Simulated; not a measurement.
The calculation used an electronic-structure code, DFT PBE, scalar-relativistic, plane waves, PAW. Settings: cutoff 420 eV, Γ-centred meshes spaced at most about 0.3 Å⁻¹, and about 0.25 Å⁻¹ or finer for metals (2π included), Gaussian smearing. Collinear spin in cells that started with moments and kept them past the coarse steps, no spin elsewhere.

These are static total energies at zero pressure. Lower structures may exist.

**Question.** Order these relaxed structures of MnFeGe by energy, lowest first, with the energy over the lowest of them.
A.

Space group P6_3/mmc (No. 194). a = 4.097 Å, b = 4.097 Å, c = 5.041 Å, α = 90.00°, β = 90.00°, γ = 120.00°
```
atom  site  symmetry       x       y       z
  Mn    2a      -3m. 0.0000  0.0000  0.0000
  Fe    2d      -6m2  0.3333  0.6667  0.7500
  Ge    2c      -6m2  0.3333  0.6667  0.2500
```

B.

Space group P4/nmm:1 (No. 129). a = 3.985 Å, b = 3.985 Å, c = 5.555 Å, α = 90.00°, β = 90.00°, γ = 90.00°
```
atom  site  symmetry       x       y       z
  Mn    2a      -4m2  0.0000  0.0000  0.0000
  Fe    2b      -4m2  0.0000  0.0000  0.5000
  Ge    2c       4mm  0.5000  0.0000  0.7432
```

**Answer.** A (0 meV/atom), B (245 meV/atom). Forms: A P6_3/mmc, moments up to 2.4 μB; B P4/nmm, moments up to 2.6 μB. Counting Ge atoms around Fe and Mn (those within 1.25 times the shortest such distance or 1.15 times the sum of covalent radii): A has Mn 6, Fe 5; B has Mn 4, Fe 4.

Another magnetic order may lie lower. The P6_3/mmc cell at 12.2 Å³/atom was relaxed from a Materials Project cell. Cells relaxed within their symmetry can be saddle points. Some structure types and database cells were kept out of the candidates from the start, so a known form may be missing.

Run times: of two of the runs behind this (PBE cell relaxation; inputs of 6 atoms), the shorter took 2.5 min of wall time and the longer 4.4 min, on one thread of Intel Xeon 6975P-C (Granite Rapids). Launch command: `dft run input.yaml --threads 1 --pin off --max-ram 2560MiB --backend cpu --events-out ev --progress --plain --runs-dir out`. The hosts were shared with other jobs. The program was a development build.
